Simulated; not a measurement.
A plane-wave DFT run (scalar-relativistic PAW potentials unless the input names others): input and command.

```yaml
crystal:
  lattice:
    - [3.43797342, 0.0, 0.0]
    - [0.0, 3.43797342, 0.0]
    - [0.0, 0.0, 3.43797342]
  atoms:
    - { symbol: Ca, position: [0.0, 0.5, 0.5] }
    - { symbol: Ca, position: [0.5, 0.0, 0.5] }
    - { symbol: Ca, position: [0.5, 0.5, 0.0] }
    - { symbol: Bi, position: [0.0, 0.0, 0.0] }
    - { symbol: "N", position: [0.5, 0.5, 0.5] }
basis:
  ecutwfc: 420
kpoints:
  mp_grid: { grid: [8, 8, 8] }
hamiltonian:
  xc: pbe
scf:
  occupations: { method: fixed }
  max_iter: 50
output:
  forces: true
  eigenvalues: true
  stress: true
```

```bash
dft run input.yaml --threads 2 --pin off --max-ram 6144MiB --backend cpu --events-out ev --progress --plain --runs-dir out
```

Abridged log:
```
Pseudopotentials: kind: paw
Pseudopotential: Ca, paw, valence charge 10, recommended cutoff 420 eV (normal)
Pseudopotential: Bi, paw, valence charge 15, recommended cutoff 420 eV (normal)
Pseudopotential: N, paw, valence charge 5, recommended cutoff 420 eV (normal)
Functional definition: PBE
Crystal: 5 atoms, lattice volume = 40.636 Å³
Basis set: ecut = 420 eV, 799 PW (Γ), exchange–correlation on 48×48×48 points (8 copies of the dense FFT grid, shifted against one another)
Bands: 30, of which v1, the nominal top of the filled ones, is band 25 counted from 1 (24 counted from 0)
Symmetry: 48 space group operations
Space group: Pm-3m (ITA 221), of the structure as read, at distance tolerance 3.4e-5 Å
k-points: 35 of 512
Initial density: superposition of atomic densities (neutral atoms: chi_scale 0, normalization atom), corrected by the library's trained network
Initial wavefunctions: pseudopotential atomic-orbital guess
Functional: x = pbe(κ = 0.804, μ = 0.21951497), c = pbe(β = 0.06672455)
SCF iter   1: F=—  HF=-18189.007132 eV  |F-HF|=—  |Δ(HF+E_count)|=         —  Δρ=8.80e-2  dr2=4.09e0  ethr=1.77e-3  ⟨swp⟩=5.6  Hψ=4544  notcnv=0  defer=98
SCF iter   2: F=—  HF=-18188.101497 eV  |F-HF|=—  |Δ(HF+E_count)|=   9.06e-1  Δρ=2.76e-2  dr2=1.80e-1  ethr=1.77e-3  ⟨swp⟩=3.1  Hψ=2276  notcnv=0  defer=99
SCF iter   3: F=—  HF=-18188.067677 eV  |F-HF|=—  |Δ(HF+E_count)|=   3.38e-2  Δρ=1.33e-2  dr2=5.49e-2  ethr=3.59e-4  ⟨swp⟩=2.1  Hψ=1606  notcnv=0  defer=102
SCF iter   4: F=—  HF=-18188.057637 eV  |F-HF|=—  |Δ(HF+E_count)|=   1.00e-2  Δρ=4.33e-3  dr2=6.33e-3  ethr=1.10e-4  ⟨swp⟩=3.2  Hψ=1889  notcnv=0  defer=104
SCF iter   5: F=—  HF=-18188.056098 eV  |F-HF|=—  |Δ(HF+E_count)|=   1.54e-3  Δρ=6.67e-4  dr2=1.75e-4  ethr=1.27e-5  ⟨swp⟩=3.7  Hψ=1997  notcnv=0  defer=104
SCF iter   6: F=—  HF=-18188.056059 eV  |F-HF|=—  |Δ(HF+E_count)|=   3.84e-5  Δρ=5.53e-5  dr2=1.12e-6  ethr=3.51e-7  ⟨swp⟩=2.8  Hψ=1895  notcnv=0  defer=103
SCF iter   7: F=—  HF=-18188.055821 eV  |F-HF|=—  |Δ(HF+E_count)|=   2.39e-4  Δρ=3.41e-5  dr2=2.29e-7  ethr=2.00e-10  ⟨swp⟩=15.0  Hψ=7941  notcnv=0
SCF iter   8: F=-18188.055821 eV  HF=-18188.055821 eV  |F-HF|=1.83e-9  |Δ(HF+E_count)|=   1.43e-8  Δρ=4.00e-6  dr2=3.13e-9  ethr=2.00e-10  ⟨swp⟩=5.1  Hψ=3792  notcnv=0
WARN: a fill by count may have filled part of one level: at k-index 0 the highest filled band, 31.087411 eV, and the lowest empty band, 31.087411 eV, stand 3.553e-15 eV apart, within the solve's uncertainty, 3.162e-4 eV. If they are one level, whatever splits it, however little, can move the result. A smearing (`scf.occupations.method` with a `width`) well over the split that the run's distortions make, where the deck can take one, can fill the level evenly. On an open shell (a free atom, a radical) an even fill, a smearing's or one that the run's symmetry operations hold, can lie tenths of an ...
SCF 1 converged in 8 iterations: F = -18188.055821 eV  dr2 = 3.13e-9
SCF converged after 8 iterations
Free energy (F): -18188.055821 eV
Harris-Foulkes:  -18188.055821 eV  (|F-HF|=1.83e-9)
Internal energy: -18188.055821 eV  (E = F + TS)
E sigma→0 (E₀):  -18188.055821 eV
Fermi energy:    31.087411 eV
--- Forces (eV/Å), atoms counted from 1 ---
  atom   1  Ca     0.00000000     0.00000000     0.00000000
  atom   2  Ca     0.00000000     0.00000000     0.00000000
  atom   3  Ca     0.00000000     0.00000000     0.00000000
  atom   4  Bi     0.00000000     0.00000000     0.00000000
  atom   5  N      0.00000000     0.00000000     0.00000000
--- Stress (GPa, compression-positive) ---
      462.934228       0.000000       0.000000
        0.000000     462.934228       0.000000
        0.000000       0.000000     462.934228
  P = ⅓ Tr σ = 462.9342 GPa (4629.342 kbar)
```

The run was meant for a cell not far from equilibrium. What is wrong with this input?

The fault is a lattice far too small (lattice vectors times 0.700). Setting it back cures it. The run converged all the same, with an energy at zero smearing 9.6 eV/atom above the reference's, pressure 462.93 GPa, largest force 0.000 eV/Å, no gap on the mesh, so convergence alone doesn't show that an input is right. A reference run of the cell with lattice vectors 4.9114 0.0000 0.0000; 0.0000 4.9114 0.0000; 0.0000 0.0000 4.9114 Å and the atoms in their places converged, and the end of its own relaxation has pressure 0.00 GPa, largest force 0.000 eV/Å, gap on the mesh 0.39 eV.

Time: 1.9 s on 2 threads of Intel(R) Xeon(R) Platinum 8375C CPU @ 2.90GHz (Ice Lake) (shared host), peak memory 0.39 GiB.